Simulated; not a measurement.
MgCdTe2: strain energy, fitted

MgCdTe2, P-4m2, a = 4.649 Å, c = 6.538 Å. The structure is a Materials Project entry; whether it is the stable form wasn't checked. The program: PBE, PAW, 420 eV, Γ-centred 6×6×4 mesh on 4 atoms, Gaussian smearing 0.02 eV; no spin polarisation. Series: biaxial strain in the a-b plane, c and atoms relaxed; x is the strain in per cent. y is the free energy over the unstrained cell, V0 = 35.335 Å³/atom.

| x (%) | y (meV/atom) |
| --- | --- |
| -6.0 | 33.27 |
| -4.0 | ? |
| -2.0 | 3.42 |
| 0.0 | 0.00 |
| 2.0 | 3.08 |
| 4.0 | 11.87 |
| 6.0 | 25.66 |

Q: Fit y = c2 x² + c3 x³ to the other rows, turn c2 into a modulus, and predict the missing energy.

A: Least squares on the rows shown. y = 0.81788 x² − 0.017679 x³. In eV per unit strain² c2 is 8.179; M is the biaxial modulus (E = M V0 ε²): 8.179 × 160.2 / (35.335) = 37 GPa. At x = -4.0 the fit asked for gives 14.22 meV/atom. The run gave 14.20 meV/atom, so the fit is 0.02 meV/atom too high, within the rms miss on the fitted rows (0.05 meV/atom).

Cost: 7 runs of about 8.4 core-minutes in all, on Arm Neoverse V2 (shared hosts).